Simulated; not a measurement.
CsBr:

```xyz
2
Lattice="4.3256 0.0000 0.0000 0.0000 4.3256 0.0000 0.0000 0.0000 4.3256" Properties=species:S:1:pos:R:3 pbc="T T T"
Cs    0.0000    0.0000    0.0000
Br    2.1628    2.1628    2.1628
```

The cell comes from a database or a generator and needn't be the stable form of this composition.

Program: an electronic-structure code. Alike in all runs: task single point; potentials or basis all-electron LAPW, scalar-relativistic; no spin polarisation; cell as given; k mesh 6 × 6 × 6; cutoff (eV) 100; basis error allowed 0.001 eV/atom.

Order these runs on this cell by their band gap on the k mesh, lowest first.
A. level PBE; smearing gaussian 0.02 eV
B. level PBEsol; smearing fermi-dirac 0.02 eV
C. level LDA; smearing gaussian 0.1 eV

C (4.03 eV), B (4.23 eV), A (4.42 eV).

Caveats: spin-orbit coupling is left out, which moves the levels of the heavy elements.

Wall times with 2 atoms in the input: LDA single point, 3.9 s; PBE single point, 4.6 s; PBEsol single point, 5.8 s. They ran on one thread of Intel Xeon at 2.7 GHz. Each time covers all that its run computed. The hosts were shared, and the program was a development build.
